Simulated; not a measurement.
# Fe (Fmmm): reference runs

Aim: a first look at Fe with PBE, on the cell as given and on a disturbed one.

Everything below comes from runs of the program. Logs are shortened: lines on timing, memory, paths and dates and some standing lists are left out, and cuts for length are marked.

## 1. The structure

The structure is orthorhombic, space group Fmmm (No. 69). The conventional cell has a = 2.997 Å, b = 3.883 Å, c = 3.930 Å, α = 90.00°, β = 90.00°, γ = 90.00°. Fe (site symmetry mmm) has 12 Fe at 2.45 to 2.76 Å as nearest neighbours.

## 2. Single point, PBE, collinear spin, ferromagnetic start

input.yaml

```yaml
crystal:
  lattice:
    - [0.0, 1.9417396906, 1.9651051623]
    - [1.4984397099, 0.0, 1.9651051623]
    - [1.4984397099, 1.9417396906, 0.0]
  atoms:
    - { symbol: Fe, position: [0.0, 0.0, 0.0], spin: 3.0 }
kpoints:
  mp_grid: { grid: [13, 13, 13] }
scf:
  occupations: { method: fermi_dirac, width: 0.05 }
hamiltonian:
  xc: pbe
  pseudopotentials: { kind: all_electron, lapw: { basis_error: 0.001 } }
magnetization:
  spin_polarized: true
output:
  forces: true
  stress: true
  eigenvalues: true
  populations: true
```

Potentials or basis: all-electron LAPW, scalar-relativistic.

On the command line:

```console
> dft run input.yaml --threads 2 --pin off --max-ram 6144MiB --backend cpu --events-out ev --progress --plain --runs-dir out
```

The log of the run:

```text
Warning: RAYON_NUM_THREADS=2 ignored (pool sized by the plan → 2); use --threads N
Fe: projections on atomic orbitals take those of the free atom 1s2 2s2 2p6 3s2 3p6 3d6 4s2, of charge +0.00 (hamiltonian.pseudopotentials.projection_atoms)
LAPW: plane waves up to 9.110 Å⁻¹, error target 1.0e-3 eV per atom; small_component_spin mean_spin; Fe in spheres of 1.226 Å, 16 of its electrons in bands, Dirac shells [] (how accurate: hamiltonian.pseudopotentials.lapw.basis_error, Limitations)
Engine: dft, x86_64-unknown-linux-gnu
Pseudopotentials: kind: all_electron
Pseudopotential: Fe, LAPW, valence charge 16, lapw/all_electron/scalar/gaussian/Fe, Koelling and Harmon's equation, gaussian nucleus
Functional definition: PBE
  parameter kappa = 0.804
  parameter beta = 0.06672455060314922
  exchange = pbe_x(kappa = kappa, mu = beta*pi^2/3)
  correlation = pbe_c(beta = beta)
Crystal: 1 atoms, lattice volume = 11.435 Å³
Basis set: ecut = 316.1989550048465 eV, 149 PW (Γ), FFT grids on a1−a2, a2, a3, exchange–correlation at level 2
Bands: 14, of which v1, the nominal top of the filled ones, is band 8 counted from 1 (7 counted from 0)
Symmetry: 8 space group operations
Space group: Fmmm (ITA 69), of the structure as read, at distance tolerance 2.3e-5 Å
Magnetic group: BNS 69.521 (UNI 619), of the structure as read, at distance tolerance 2.3e-5 Å
k-points: 343 of 2197
Non-local potential: Fe, projectors of the file, none
Initial density: superposition of atomic densities (chi_scale 0.1, normalization cell)
Starting moments: Σ|m| = 3 μB on 1 of 1 site
Initial wavefunctions: plane waves of lowest kinetic energy (no species holds an atomic orbital)
Functional: x = pbe(κ = 0.804, μ = 0.2195149727645171), c = pbe(β = 0.06672455060314922)
iter 1 solved again at ethr=4.01e-5 eV; its pass at ethr=1.00e-1 eV (dr2=6.42e-3 eV) is discarded
SCF iter   1: F=—  HF=-34633.987456 eV  |F-HF|=—  |Δ(HF+E_count)|=         —  Δρ=3.22e-2 (↑3.22e-2 ↓3.04e-2)  dr2=6.54e-3  dr2_m=9.91e-2  M=2.320 μB ∫|m|=2.352 μB  β_m=0.30  ethr=4.01e-5  ⟨swp⟩=3.3  Hψ=72801  notcnv=0
Mixer restart at iter 1: flushing history
preconditioner: auto → none  [metal: Δε(μ)=0.002 eV  Ē_g=15.010 eV  σ=0.050 eV  W_gap=0.01  n_scr=0 (ndim 8)  ℏωp=31.1 eV  f_vac=0.000  D(μ)=1.08/eV (n_scr^D=12)]
SCF iter   2: F=—  HF=-34634.023700 eV  |F-HF|=—  |Δ(HF+E_count)|=   3.62e-2  Δρ=2.21e-2 (↑2.21e-2 ↓2.17e-2)  dr2=1.65e-3  dr2_m=4.93e-2  M=2.313 μB ∫|m|=2.361 μB  β_m=0.54  ethr=4.01e-5  ⟨swp⟩=2.2  Hψ=27215  notcnv=0
SCF iter   3: F=—  HF=-34634.092081 eV  |F-HF|=—  |Δ(HF+E_count)|=   6.84e-2  Δρ=1.10e-2 (↑1.10e-2 ↓9.54e-3)  dr2=2.07e-3  dr2_m=1.01e-2  M=2.184 μB ∫|m|=2.274 μB  β_m=0.49  ethr=1.03e-5  ⟨swp⟩=3.0  Hψ=30893  notcnv=0
iter 4 solved again at ethr=6.56e-8 eV; its pass at ethr=1.03e-5 eV (dr2=1.05e-5 eV) is discarded
SCF iter   4: F=—  HF=-34634.087272 eV  |F-HF|=—  |Δ(HF+E_count)|=   4.81e-3  Δρ=3.61e-4 (↑3.46e-4 ↓3.61e-4)  dr2=1.05e-5  dr2_m=8.88e-6  M=2.173 μB ∫|m|=2.289 μB  β_m=0.75  ethr=6.56e-8  ⟨swp⟩=2.5  Hψ=47501  notcnv=0
SCF iter   5: F=—  HF=-34634.088912 eV  |F-HF|=—  |Δ(HF+E_count)|=         —  Δρ=1.79e-4 (↑1.20e-4 ↓1.79e-4)  dr2=1.37e-6  dr2_m=1.85e-6  M=2.170 μB ∫|m|=2.287 μB  β_m=0.87  ethr=6.56e-8  ⟨swp⟩=3.0  Hψ=25469  notcnv=0
the basis was enlarged: its passes take 621.4 KiB over the memory plan, 2 of 2 planned eigensolver slots
SCF iter   6: F=—  HF=-34634.089082 eV  |F-HF|=—  |Δ(HF+E_count)|=   1.70e-4  Δρ=2.61e-4 (↑2.61e-4 ↓2.53e-4)  dr2=1.45e-7  dr2_m=6.83e-6  M=2.161 μB ∫|m|=2.278 μB  β_m=0.77  ethr=8.57e-9  ⟨swp⟩=3.0  Hψ=27701  notcnv=0
SCF iter   7: F=—  HF=-34634.089076 eV  |F-HF|=—  |Δ(HF+E_count)|=   6.59e-6  Δρ=8.29e-5 (↑8.29e-5 ↓8.08e-5)  dr2=5.98e-9  dr2_m=6.99e-7  M=2.161 μB ∫|m|=2.278 μB  β_m=0.89  ethr=9.03e-10  ⟨swp⟩=3.0  Hψ=25648  notcnv=0
SCF iter   8: F=—  HF=-34634.089086 eV  |F-HF|=—  |Δ(HF+E_count)|=   1.02e-5  Δρ=1.86e-5 (↑1.76e-5 ↓1.86e-5)  dr2=2.01e-9  dr2_m=3.37e-8  M=2.163 μB ∫|m|=2.279 μB  β_m=0.85  ethr=3.74e-11  ⟨swp⟩=4.0  Hψ=32192  notcnv=0
SCF iter   9: F=—  HF=-34634.089087 eV  |F-HF|=—  |Δ(HF+E_count)|=   7.83e-7  Δρ=1.60e-6 (↑1.16e-6 ↓1.60e-6)  dr2=6.46e-11  dr2_m=1.80e-10  M=2.162 μB ∫|m|=2.279 μB  β_m=0.92  ethr=1.25e-11  ⟨swp⟩=3.0  Hψ=28072  notcnv=0
SCF iter  10: F=-34634.089087 eV  HF=-34634.089087 eV  |F-HF|=1.36e-9  |Δ(HF+E_count)|=   4.03e-8  Δρ=4.10e-7 (↑4.10e-7 ↓3.93e-7)  dr2=1.37e-11  dr2_m=1.19e-11  M=2.162 μB ∫|m|=2.279 μB  ethr=1.00e-12  ⟨swp⟩=3.0  Hψ=27132  notcnv=0
SCF 1 converged in 10 iterations: F = -34634.089087 eV  dr2 = 1.37e-11
SCF converged after 10 iterations
Magnetization: 2.1621 μB (9.0811 up, 6.9189 down)
Absolute magnetization: 2.2788 μB (∫|ρ↑−ρ↓|)
Spin contamination: 0.0370 ħ² per cell (⟨S²⟩ above its minimum at these occupations)
Per-site moments (μB) at R_I (Å): [(2.2172394516400047, 1.2263435908194156)]
Free energy (F): -34634.089087 eV
Harris-Foulkes:  -34634.089087 eV  (|F-HF|=1.36e-9)
Internal energy: -34634.079760 eV  (E = F + TS)
E sigma→0 (E₀):  -34634.084424 eV
Entropy (-TS):   -0.009326 eV (-9.326 meV/atom)
Fermi energy:    18.548326 eV
--- Per-component energies (eV) ---
  E_band       = -211.823933
  E_kinetic    = 35110.747065
  E_xc         = -1522.604314
  E_electrostatic = -68222.222511  (all electrons and nuclei)
  E_smearing   = -0.009326  (= −TS)
  E_closure    = 0.000000  (closes the sum)
  E_atoms      = -34625.004615  (free atoms, spherical and without spin; not in F)
  Σ components = -34634.089087   (vs F -34634.089087, Δ=0.00e0)
  Basis errors (estimates in eV, not in F): energy 2.6e-4 per atom: plane waves 2.3e-4 (1.2e-4 summed), levels above the bands 6.5e-185, relativity 4.9e-9, radial functions 3.3e-5, core shells 6.4e-9; eigenvalues (radial functions only) 1.9e-5; not estimated: angular momenta, meshes, grids; target (lapw.basis_error) 1.0e-3; muffin-tin radii Fe 1.226 Å
--- Forces (eV/Å), atoms counted from 1 ---
  atom   1  Fe    -0.00000000     0.00000000     0.00000000
  max |Σ_I F_I| component: 4.44e-31 eV/Å
--- Stress (GPa, compression-positive) ---
       -6.724599      -0.000000       0.000000
       -0.000000       2.100068       0.000000
        0.000000       0.000000       0.637637
  P = ⅓ Tr σ = -1.3290 GPa (-13.290 kbar)
--- Band table (eV; the first three rows and the last of 686) ---
  k-point 0 ↑: bands = ["-69.5484", "-35.3557", "-35.3490", "-35.3450", "10.0298", "16.1029", "16.1900", "16.5168", "17.1890", "17.5715", "41.7370", "43.2259", "43.4831", "47.8208"]
  k-point 1 ↑: bands = ["-69.5441", "-35.3742", "-35.3582", "-35.3480", "10.2677", "16.1152", "16.1984", "16.5581", "17.1523", "17.5438", "40.9019", "42.5082", "43.2400", "46.9653"]
  k-point 2 ↑: bands = ["-69.5322", "-35.4389", "-35.3777", "-35.3486", "10.9520", "16.0677", "16.1176", "16.8348", "17.0913", "17.4985", "38.0575", "41.4406", "42.9239", "46.1235"]
  k-point 342 ↓: bands = ["-66.8481", "-33.1932", "-32.9522", "-32.8119", "14.9934", "16.3931", "18.9100", "20.4319", "20.7463", "21.6449", "27.6051", "34.8453", "36.9518", "42.0370"]
--- Löwdin populations: 1 site ---
  site symbol       q [e]    m [muB]
     0     Fe     25.7794     2.2335
  spilling = 0.008485 (of n_electrons = 26.000000)
```

Run time: 74 s. Hardware: 2 threads of Intel Xeon at 2.50GHz (Skylake/Cascade Lake), shared host; peak memory 0.64 GiB.

What came out:

* Free energy: -34634.0891 eV
* Pressure: -1.3 GPa
* Band gap on the k mesh: none (metal or under the smearing width)
* Net moment: 2.16 μB per cell
* Absolute moment: 2.28 μB per cell
* Site moments: Fe +2.22 μB

## 3. Equation of state, PBE, collinear spin, ferromagnetic start

Potentials or basis: all-electron LAPW, scalar-relativistic.

No new run: the results of the series are fitted here.

Results:

```
Equilibrium volume                        : 11.35 Å³/atom
Bulk modulus at fixed shape and positions : 183 GPa
Pressure derivative of the bulk modulus   : 7.1
```

Energy against volume, from the lowest point:
```tsv
volume (Å³/atom)	energy (meV/atom)
10.749	20.85
10.978	7.37
11.207	0.73
11.435	0.00
11.664	4.23
11.893	12.60
12.121	24.61
```

Caveat: the cell was scaled at fixed shape and fractional positions, which overstates the stiffness of a crystal with free parameters, most of all of layers and chains.

## 4. Single point, PBE, collinear spin, ferromagnetic start (cell strained at random at fixed volume)

Changes to input.yaml since step 2:

```diff
@@ -2,7 +2,7 @@
   lattice:
-    - [0.0, 1.9417396906, 1.9651051623]
-    - [1.4984397099, 0.0, 1.9651051623]
-    - [1.4984397099, 1.9417396906, 0.0]
+    - [0.022659, 1.950637, 1.983711]
+    - [1.540589, 0.037744, 1.963694]
+    - [1.534376, 1.925584, 0.042032]
   atoms:
-    - { symbol: Fe, position: [0.0, 0.0, 0.0], spin: 3.0 }
+    - { symbol: Fe, position: [0.001463, -0.010658, 0.003231], spin: 3.0 }
 kpoints:
```

Potentials or basis: all-electron LAPW, scalar-relativistic.

On the command line:

```console
> dft run input.yaml --threads 2 --pin off --max-ram 6144MiB --backend cpu --events-out ev --progress --plain --runs-dir out
```

The log of the run:

```text
Warning: RAYON_NUM_THREADS=2 ignored (pool sized by the plan → 2); use --threads N
Fe: projections on atomic orbitals take those of the free atom 1s2 2s2 2p6 3s2 3p6 3d6 4s2, of charge +0.00 (hamiltonian.pseudopotentials.projection_atoms)
LAPW: plane waves up to 9.156 Å⁻¹, error target 1.0e-3 eV per atom; small_component_spin mean_spin; Fe in spheres of 1.221 Å, 16 of its electrons in bands, Dirac shells [] (how accurate: hamiltonian.pseudopotentials.lapw.basis_error, Limitations)
[... 8 set-up lines as earlier in the session ...]
Crystal: 1 atoms, lattice volume = 11.435 Å³
Basis set: ecut = 319.38718299145046 eV, 149 PW (Γ), FFT grids on a1−a2, a1−a3, a3, exchange–correlation at level 2
Bands: 14, of which v1, the nominal top of the filled ones, is band 8 counted from 1 (7 counted from 0)
Symmetry: 2 space group operations
Space group: P-1 (ITA 2), of the structure as read, at distance tolerance 2.3e-5 Å
Magnetic group: BNS 2.4 (UNI 4), of the structure as read, at distance tolerance 2.3e-5 Å
k-points: 1099 of 2197
[... 2 set-up lines as earlier in the session ...]
Starting moments: Σ|m| = 3 μB on 1 of 1 site
[... 2 set-up lines as earlier in the session ...]
iter 1 solved again at ethr=4.52e-5 eV; its pass at ethr=1.00e-1 eV (dr2=7.23e-3 eV) is discarded
SCF iter   1: F=—  HF=-34633.973834 eV  |F-HF|=—  |Δ(HF+E_count)|=         —  Δρ=3.20e-2 (↑3.20e-2 ↓3.02e-2)  dr2=7.37e-3  dr2_m=9.74e-2  M=2.327 μB ∫|m|=2.358 μB  β_m=0.30  ethr=4.52e-5  ⟨swp⟩=3.3  Hψ=231698  notcnv=0
Mixer restart at iter 1: flushing history
preconditioner: auto → none  [metal: Δε(μ)=0.001 eV  Ē_g=15.005 eV  σ=0.050 eV  W_gap=0.01  n_scr=0 (ndim 8)  ℏωp=31.1 eV  f_vac=0.000  D(μ)=1.14/eV (n_scr^D=14)]
SCF iter   2: F=—  HF=-34634.008938 eV  |F-HF|=—  |Δ(HF+E_count)|=   3.51e-2  Δρ=2.19e-2 (↑2.19e-2 ↓2.16e-2)  dr2=1.99e-3  dr2_m=4.84e-2  M=2.320 μB ∫|m|=2.366 μB  β_m=0.53  ethr=4.52e-5  ⟨swp⟩=2.1  Hψ=86987  notcnv=0
SCF iter   3: F=—  HF=-34634.075537 eV  |F-HF|=—  |Δ(HF+E_count)|=   6.66e-2  Δρ=1.02e-2 (↑1.02e-2 ↓8.80e-3)  dr2=2.18e-3  dr2_m=8.43e-3  M=2.210 μB ∫|m|=2.296 μB  β_m=0.48  ethr=1.24e-5  ⟨swp⟩=3.0  Hψ=98942  notcnv=0
iter 4 solved again at ethr=8.24e-8 eV; its pass at ethr=1.24e-5 eV (dr2=1.32e-5 eV) is discarded
SCF iter   4: F=—  HF=-34634.071570 eV  |F-HF|=—  |Δ(HF+E_count)|=   3.97e-3  Δρ=5.35e-4 (↑4.52e-4 ↓5.35e-4)  dr2=1.32e-5  dr2_m=2.17e-5  M=2.208 μB ∫|m|=2.315 μB  β_m=0.74  ethr=8.24e-8  ⟨swp⟩=2.7  Hψ=150861  notcnv=0
SCF iter   5: F=—  HF=-34634.073229 eV  |F-HF|=—  |Δ(HF+E_count)|=         —  Δρ=2.65e-4 (↑2.27e-4 ↓2.65e-4)  dr2=7.45e-7  dr2_m=6.04e-6  M=2.206 μB ∫|m|=2.316 μB  β_m=0.87  ethr=8.24e-8  ⟨swp⟩=3.0  Hψ=82399  notcnv=0
the basis was enlarged: its passes take 606.8 KiB over the memory plan, 2 of 2 planned eigensolver slots
SCF iter   6: F=—  HF=-34634.073423 eV  |F-HF|=—  |Δ(HF+E_count)|=   1.94e-4  Δρ=1.78e-4 (↑1.66e-4 ↓1.78e-4)  dr2=2.62e-7  dr2_m=2.99e-6  M=2.199 μB ∫|m|=2.311 μB  β_m=0.77  ethr=4.66e-9  ⟨swp⟩=3.9  Hψ=95050  notcnv=0
SCF iter   7: F=—  HF=-34634.073432 eV  |F-HF|=—  |Δ(HF+E_count)|=   9.55e-6  Δρ=4.91e-5 (↑4.28e-5 ↓4.91e-5)  dr2=1.09e-8  dr2_m=2.18e-7  M=2.199 μB ∫|m|=2.312 μB  β_m=0.88  ethr=1.64e-9  ⟨swp⟩=2.5  Hψ=81321  notcnv=0
SCF iter   8: F=—  HF=-34634.073434 eV  |F-HF|=—  |Δ(HF+E_count)|=   1.85e-6  Δρ=1.03e-5 (↑1.03e-5 ↓9.72e-6)  dr2=1.37e-9  dr2_m=9.98e-9  M=2.200 μB ∫|m|=2.312 μB  β_m=0.81  ethr=6.79e-11  ⟨swp⟩=3.9  Hψ=91148  notcnv=0
SCF iter   9: F=-34634.073434 eV  HF=-34634.073434 eV  |F-HF|=2.13e-8  |Δ(HF+E_count)|=   1.43e-7  Δρ=2.42e-6 (↑2.42e-6 ↓2.08e-6)  dr2=6.14e-11  dr2_m=5.08e-10  M=2.200 μB ∫|m|=2.312 μB  ethr=8.56e-12  ⟨swp⟩=3.0  Hψ=85055  notcnv=0
SCF 1 converged in 9 iterations: F = -34634.073434 eV  dr2 = 6.14e-11
SCF converged after 9 iterations
Magnetization: 2.1999 μB (9.1000 up, 6.9000 down)
Absolute magnetization: 2.3118 μB (∫|ρ↑−ρ↓|)
Spin contamination: 0.0367 ħ² per cell (⟨S²⟩ above its minimum at these occupations)
Per-site moments (μB) at R_I (Å): [(2.253481636923894, 1.2210314919061924)]
Free energy (F): -34634.073434 eV
Harris-Foulkes:  -34634.073434 eV  (|F-HF|=2.13e-8)
Internal energy: -34634.064894 eV  (E = F + TS)
E sigma→0 (E₀):  -34634.069164 eV
Entropy (-TS):   -0.008540 eV (-8.540 meV/atom)
Fermi energy:    18.563677 eV
--- Per-component energies (eV) ---
  E_band       = -211.664641
  E_kinetic    = 35110.977227
  E_xc         = -1522.669808
  E_electrostatic = -68222.372313  (all electrons and nuclei)
  E_smearing   = -0.008540  (= −TS)
  E_closure    = 0.000000  (closes the sum)
  E_atoms      = -34625.004615  (free atoms, spherical and without spin; not in F)
  Σ components = -34634.073434   (vs F -34634.073434, Δ=0.00e0)
  Basis errors (estimates in eV, not in F): energy 2.6e-4 per atom: plane waves 2.3e-4 (1.2e-4 summed), levels above the bands 7.6e-187, relativity 6.5e-9, radial functions 3.3e-5, core shells 7.1e-9; eigenvalues (radial functions only) 1.8e-5; not estimated: angular momenta, meshes, grids; target (lapw.basis_error) 1.0e-3; muffin-tin radii Fe 1.221 Å
--- Forces (eV/Å), atoms counted from 1 ---
  atom   1  Fe     0.00000000     0.00000000     0.00000000
  max |Σ_I F_I| component: 0.00e0 eV/Å
--- Stress (GPa, compression-positive) ---
       -6.854254      -0.944847      -1.107376
       -0.944847       4.184905      -2.645536
       -1.107376      -2.645536       2.118954
  P = ⅓ Tr σ = -0.1835 GPa (-1.835 kbar)
--- Band table (eV; the first three rows and the last of 2198) ---
  k-point 0 ↑: bands = ["-69.5516", "-35.3752", "-35.3460", "-35.3387", "10.0240", "16.0049", "16.2361", "16.6073", "17.0846", "17.6117", "41.3680", "43.0248", "44.0402", "47.5658"]
  k-point 1 ↑: bands = ["-69.5472", "-35.3812", "-35.3679", "-35.3424", "10.2659", "16.0418", "16.2369", "16.6227", "17.0704", "17.5682", "40.8155", "42.8122", "42.8883", "46.6610"]
  k-point 2 ↑: bands = ["-69.5348", "-35.4350", "-35.3974", "-35.3465", "10.9615", "16.0169", "16.1704", "16.8306", "17.0727", "17.4877", "38.3440", "41.2296", "42.5340", "45.9527"]
  k-point 1098 ↓: bands = ["-66.8125", "-33.2124", "-32.8776", "-32.7575", "14.9875", "17.5737", "18.1534", "19.3672", "21.0263", "21.0570", "27.0502", "37.5042", "39.3754", "44.9060"]
--- Löwdin populations: 1 site ---
  site symbol       q [e]    m [muB]
     0     Fe     25.7800     2.2706
  spilling = 0.008460 (of n_electrons = 26.000000)
```

populations.tsv:

```text
# site	symbol	l	j	q_up	q_dn
# orbitals = lowdin
# n_electrons = 26.000000
# spilling = 0.008460
# projection_atom_Fe: 1s2 2s2 2p6 3s2 3p6 3d6 4s2
0	Fe	0_1S	-	0.999993	0.999993
0	Fe	0_2S	-	0.999627	0.999637
0	Fe	0_3S	-	0.990604	0.991001
0	Fe	0_4S	-	0.453319	0.504487
0	Fe	1_2P	-	2.999996	2.999996
0	Fe	1_3P	-	2.998814	2.998596
0	Fe	2_3D	-	4.582943	2.261036
```

Wall time 3.8 min (2 threads of Intel Xeon at 2.50GHz (Skylake/Cascade Lake), shared host); peak memory 1.4 GiB.

Results:

```
Free energy            : -34634.0734 eV
Pressure               : -0.2 GPa
Band gap on the k mesh : none (metal or under the smearing width)
Net moment             : 2.20 μB per cell
Absolute moment        : 2.31 μB per cell
Site moments           : Fe +2.25 μB
```

## 5. Summary

| task | cell | cutoff (eV) | basis error allowed | gap on the mesh (eV) | pressure (GPa) | moment (μB) |
| --- | --- | --- | --- | --- | --- | --- |
| single point | as given | 316 | 0.001 eV/atom | none | -1.3 | 2.16 |
| equation of state | as given | - | 0.0005 eV/atom | - | - | - |
| single point | cell strained at random at fixed volume | 319 | 0.001 eV/atom | none | -0.2 | 2.20 |

Alike in all rows: level PBE; potentials or basis all-electron LAPW, scalar-relativistic; spin collinear, ferromagnetic start; k mesh 13 × 13 × 13; smearing fermi-dirac 0.05 eV.

Caveats: the cell was scaled at fixed shape and fractional positions, which overstates the stiffness of a crystal with free parameters, most of all of layers and chains (some runs).

Compare energies only between runs with the same functional and basis.
